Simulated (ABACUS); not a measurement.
Crystal: CaTl.

```xyz
2
Lattice="3.8470 0.0000 0.0000 0.0000 3.8470 0.0000 0.0000 0.0000 3.8470" Properties=species:S:1:pos:R:3 pbc="T T T"
Tl    1.9235    1.9235    1.9235
Ca    0.0000    0.0000    0.0000
```

```yaml
Program: ABACUS 3.10.1
Task: single point
Functional: PBE
Potentials_or_basis: PseudoDojo NC SR 0.4.1 PBE standard
Cutoff: 925 eV
Density_cutoff: 3701 eV
Basis: plane waves
k_mesh: 7 × 7 × 7
Occupations: fermi-dirac, width 0.05 eV
Spin: no spin polarisation
```

On this cell: pressure 1.1 GPa; largest force zero by symmetry; band gap on the k mesh none (metal or under the smearing width).

The same run follows on a disturbed copy (atoms moved at random, drawn with an rms of 0.05 Å):

```
CELL_PARAMETERS angstrom
3.84700 0.00000 0.00000
0.00000 3.84700 0.00000
0.00000 0.00000 3.84700
ATOMIC_POSITIONS crystal
Tl 0.49255 0.49695 0.50863
Ca 0.98767 0.99643 0.01478
```

**Question.** What does the disturbed cell give?

**Answer.** The energy (extrapolated to zero smearing) moves by +0.5 meV/atom; pressure 1.1 GPa; largest force 0.068 eV/Å; band gap on the k mesh none (metal or under the smearing width).

Forces on the atoms (eV/Å):
```
Tl  -0.042 -0.005  0.053
Ca   0.042  0.005 -0.053
```

Timing: of two timed runs behind this (PBE single point; inputs of 2 atoms), the shorter took 4.5 s of wall time and the longer 34 s, on 4 MPI ranks of Intel Xeon Platinum 8488C (Sapphire Rapids). Launch command: `OMP_NUM_THREADS=1 mpirun -np 4 abacus > log`. The hosts were shared, so the times are rough.
